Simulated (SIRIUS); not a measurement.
Runs of SIRIUS 7.10.0 on TiSi. Symmetry: Cmmm, No. 65, orthorhombic system. The conventional cell has a = 3.632 Å, b = 4.235 Å, c = 3.804 Å, α = 90.00°, β = 90.00°, γ = 90.00°. Ti (site symmetry mmm) is surrounded by 8 Si at 2.63 to 2.85 Å and 4 Ti at 2.79 Å. Si (site symmetry mmm) has 8 Ti at 2.63 to 2.85 Å and 4 Si at 2.79 Å as nearest neighbours. The cell comes from a database or a generator and needn't be the stable form of this composition.

```tsv
level	libxc names	gap on the mesh (eV)	pressure (GPa)
RPBE	["XC_GGA_X_RPBE", "XC_GGA_C_PBE"]	none	(b)
LDA	["XC_LDA_X", "XC_LDA_C_PW"]	none	-6.3
GAM	["XC_GGA_X_GAM", "XC_GGA_C_GAM"]	none	-17.0
AM05	["XC_GGA_X_AM05", "XC_GGA_C_AM05"]	none	(c)
BP86	["XC_GGA_X_B88", "XC_GGA_C_P86"]	none	(a)
BLYP	["XC_GGA_X_B88", "XC_GGA_C_LYP"]	none	6.6
revPBE	["XC_GGA_X_PBE_R", "XC_GGA_C_PBE"]	none	1.5
OPBE	["XC_GGA_X_OPTX", "XC_GGA_C_PBE"]	none	-8.3
```

Alike in all rows: task single point; potentials or basis PseudoDojo 0.4.1 PBE standard (scalar relativistic); no spin polarisation; cell as given; k mesh 7 × 7 × 5; cutoff (eV) 1152; smearing fermi-dirac 0.05 eV.

Problem. Estimate the missing entries.

Solution. (a) 0.9; (b) 2.1; (c) -4.9.

Caveats: the potentials were made for another functional, which shifts forces and pressure.

A gap of «none» marks a metal or a gap under the smearing width.

Runs at the PBE level aren't shown here.

Cost: 8 timed runs behind this (inputs of 2 atoms) took 29 to 36 s of wall time each (median 30 s), on one thread of Arm Neoverse V2. Of these: BP86 single point, 29 s; BLYP single point, 30 s; AM05 single point, 30 s; revPBE single point, 30 s; RPBE single point, 30 s; GAM single point, 36 s. This isn't a like-for-like benchmark. The hosts were shared with other jobs, which can slow a run.
